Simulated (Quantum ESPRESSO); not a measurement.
TiAu: equation of state with PBEsol

Crystal: TiAu.

```xyz
2
Lattice="2.9865 0.0000 0.0000 -1.4932 2.5864 0.0000 0.0000 0.0000 4.5540" Properties=species:S:1:pos:R:3 pbc="T T T"
Au    0.0000    1.7242    2.2770
Ti    0.0000    0.0000    0.0000
```

Measurements of this composition are mostly on another form, of space group No. 51.

* Program: Quantum ESPRESSO 7.5
* Task: equation of state
* Functional: PBEsol
* Potentials or basis: GBRV 1.5 PBEsol
* Cutoff: 612 eV
* Density cutoff: 4898 eV
* k mesh: 10 × 10 × 6
* Occupations: fermi-dirac, width 0.05 eV
* Spin: no spin polarisation

- Equilibrium volume: 16.61 Å³/atom
- Bulk modulus at fixed shape and positions: 151 GPa
- Pressure derivative of the bulk modulus: 5.0

Energy against volume, from the lowest point:
```tsv
volume (Å³/atom)	energy (meV/atom)
16.533	0.00
16.884	1.85
17.236	10.04
17.588	23.84
17.940	42.57
18.291	65.64
18.643	92.53
```

All runs of the series together: 2.2 min on 2 threads of Arm Neoverse V2 (shared host).

Caveat: the cell was scaled at fixed shape and fractional positions, which overstates the stiffness of a crystal with free parameters, most of all of layers and chains. Spin-orbit coupling is left out, which matters for the levels of Au.
